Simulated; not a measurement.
Debugging a calculation of Ta2Si

Someone meant to compute Ta2Si with PBEsol, plane waves and PAW and wrote this input.

```yaml
crystal:
  lattice:
    - [-3.0877629443, 3.0877629443, 2.5236412193]
    - [3.0877629443, -3.0877629443, 2.5236412193]
    - [3.0877629443, 3.0877629443, -2.5236412193]
  atoms:
    - { symbol: Ta, position: [0.66359321, 0.83640679, 0.5] }
    - { symbol: Ta, position: [0.83640679, 0.33640679, 0.17281358], spin: 2.0 }
    - { symbol: Ta, position: [0.33640679, 0.16359321, 0.5] }
    - { symbol: Ta, position: [0.16359321, 0.66359321, 0.82718642] }
    - { symbol: Si, position: [0.25, 0.25, 0.0] }
    - { symbol: Si, position: [0.75, 0.75, 0.0] }
basis:
  ecutwfc: 420
kpoints:
  mp_grid: { grid: [10, 10, 10] }
hamiltonian:
  xc: pbesol
scf:
  occupations: { method: gaussian, width: 0.1 }
output:
  forces: true
  stress: true
  eigenvalues: true
  populations: true
magnetization:
  spin_polarized: false
```

Command:

```bash
dft run input.yaml --threads 1 --pin off --max-ram 2560MiB --backend cpu --events-out ev --progress --plain --runs-dir out
```

From the log:

```text
Error: inconsistent input (magnetization.spin_polarized): false but per-atom `spin:`, `per_species`, `initial_magnetization`, `magnetic_field`, or `spin_locking` is set
```

**Question.** Which fault does the input hold?
A. A functional's name that the program doesn't know
B. An unconverged density accepted at the iteration limit
C. Starting moments without spin polarisation
D. No spin polarisation on a magnet
E. A cutoff far under the potentials' need

**Answer.** C. Moments need two spin channels. The cure is the moments removed, as this run is meant to be without spin (a magnetic crystal would need spin polarisation switched on instead).

The change to the input:

```diff
 crystal:
   atoms:
-    - { symbol: Ta, position: [0.83640679, 0.33640679, 0.17281358], spin: 2.0 }
+    - { symbol: Ta, position: [0.83640679, 0.33640679, 0.17281358] }
-magnetization:
-  spin_polarized: false
```

With the mended input the run converges and gives no gap, a largest force of 0.060 eV/Å.

The mended run took 40 s on 1 thread of Intel(R) Xeon(R) Processor @ 2.50GHz (Skylake/Cascade Lake) (shared host), peak memory 0.54 GiB.